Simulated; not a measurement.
# AlGaP2: do the settings matter for the field gradients?

This input was run with an electronic-structure code:

```yaml
crystal:
  lattice:
    - [3.86549234, 0.0, 0.0]
    - [0.0, 3.86549234, 0.0]
    - [0.0, 0.0, 5.45560781]
  atoms:
    - { symbol: Al, position: [0.5, 0.5, 0.5] }
    - { symbol: Ga, position: [0.0, 0.0, 0.0] }
    - { symbol: P, position: [0.0, 0.5, 0.2503912] }
    - { symbol: P, position: [0.5, 0.0, 0.7496088] }
kpoints:
  mp_grid: { grid: [7, 7, 5] }
scf:
  occupations: { method: fermi_dirac, width: 0.02 }
  lower_state_search: "off"
  mixing: { preconditioner: kerker }
hamiltonian:
  xc: lda
  pseudopotentials: { kind: paw }
output:
  forces: true
  stress: true
  populations: true
  efg:
    quadrupole_moments_barn: { Al: 0.1466, Ga: 0.107 }
    contact_densities: true
```

```sh
dft run input.yaml --threads 1 --pin off --max-ram 2560MiB --backend cpu --events-out ev --progress --plain --runs-dir out
```

It converged. Of its output the block on the nuclei alone is shown, without the SCF iterations, energies, forces and stress (one atom of each set):

```
--- PAW observables at the nuclei: V_zz in 10²¹ V/m², potentials from the cell's mean, atoms counted from 1 ---
  atom   1  Al V_zz =    +0.023055   η = 0.0000   by run symmetry: allowed   C_q = +0.0817 MHz
            electrostatic potential = -1228.103293 V   contact ρ = 9984.532852 e/Å³
  atom   2  Ga V_zz =    +0.079234   η = 0.0000   by run symmetry: allowed   C_q = +0.2050 MHz
            electrostatic potential = -4129.216529 V   contact ρ = 186466.169494 e/Å³
  atom   3  P  V_zz =    -2.328333   η = 0.8931   by run symmetry: allowed
            electrostatic potential = -1494.094199 V   contact ρ = 15878.664271 e/Å³
```

**Question.** Can these gradients be trusted, and how do they compare with a run on standard settings?

**Answer.** Yes, as results of these settings. Against the standard input the change is `scf.lower_state_search`: not typed → off; `hamiltonian.xc`: pbe → lda; `scf.mixing.preconditioner`: not typed → kerker. A site carries the number of its first atom; V_zz in 10²¹ V/m².

```csv
site,atom,V_zz standard,η standard,V_zz here,η here
Al,1,0.023,0.00,0.023,0.00
Ga,2,0.076,0.00,0.079,0.00
P,3,-2.17,0.90,-2.33,0.89
```

The largest change of V_zz is on P, from -2.17 to -2.33. In per cent, |V_zz| changes by +7 on P (all sites that start above 0.5). SCF iterations: 7 and 7.

Time and hardware: of two timed runs behind this (inputs of 4 atoms), the shorter took 6.8 s of wall time and the longer 7.7 s, on one thread of Arm Neoverse V2. The hosts were shared with other jobs. The program was a development build.
